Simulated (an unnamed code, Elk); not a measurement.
**Volume dependence in CaF2 by APW+lo**

```xyz
3
Lattice="0.0000 2.7313 2.7313 2.7313 0.0000 2.7313 2.7313 2.7313 0.0000" Properties=species:S:1:pos:R:3 pbc="T T T"
Ca    0.0000    0.0000    0.0000
F     1.3656    1.3656    1.3656
F     4.0969    4.0969    4.0969
```

Atom numbers follow the list: Ca1, F2, F3.

Conventional cell: a = 5.463 Å, b = 5.463 Å, c = 5.463 Å, α = 90.00°, β = 90.00°, γ = 90.00°. Around Ca (atom 1) lie 8 F at 2.37 Å. Around F (atom 2) lie 4 Ca at 2.37 Å.

The cell is COD entry 5000222, as deposited and not checked against the literature; nothing was relaxed.

Level of theory: DFT, PBE, all-electron APW+lo, Dirac cores, scalar-relativistic bands (Elk 11.2.3 with local patches).

Sampling and basis: a Γ-centred 8×8×8 k mesh, Fermi–Dirac smearing of 0.0272 eV, R·Kmax = 8 on the mean sphere radius, lmax = 10, no spin polarisation; local orbitals for empty d or f shells were added to the species files; the unnamed code's LAPW agrees with Elk's plain run of this crystal within 0.15 eV in the gap (where the two part, Elk's levels and gaps are left out).

Sphere radii are held at Ca 2.24, F 1.86 bohr in all runs.

| run | gap on the k mesh (eV) | sphere charge Ca1 (e) | sphere charge F2 (e) |
| --- | --- | --- | --- |
| V/V(cell) = 0.94 | 7.68 | 18.003 | 8.854 |
| V/V(cell) = 0.96 | ? | 17.989 | 8.847 |
| V/V(cell) = 0.98 | 7.42 | 17.975 | 8.841 |
| V/V(cell) = 0.99 | 7.36 | 17.969 | 8.838 |
| V/V(cell) = 1 | 7.30 | 17.962 | 8.834 |
| V/V(cell) = 1.01 | 7.24 | 17.956 | 8.831 |
| V/V(cell) = 1.02 | 7.18 | 17.951 | 8.829 |
| V/V(cell) = 1.04 | ? | 17.940 | 8.823 |
| V/V(cell) = 1.06 | ? | 17.930 | 8.818 |

Task: Give the missing entry: row "V/V(cell) = 1.06", column "gap on the k mesh (eV)".

Result: 6.96.

Task: Give the missing entry: row "V/V(cell) = 0.96", column "gap on the k mesh (eV)".

Result: 7.55.

Task: Fill in "gap on the k mesh (eV)" for the row "V/V(cell) = 1.04".

Result: 7.07.

Wall-clock times with 3 atoms in the input: unnamed code, 16 s, on one thread of Arm Neoverse processors. The times give a sense of scale. The hosts were shared, and the unnamed code was a development build.
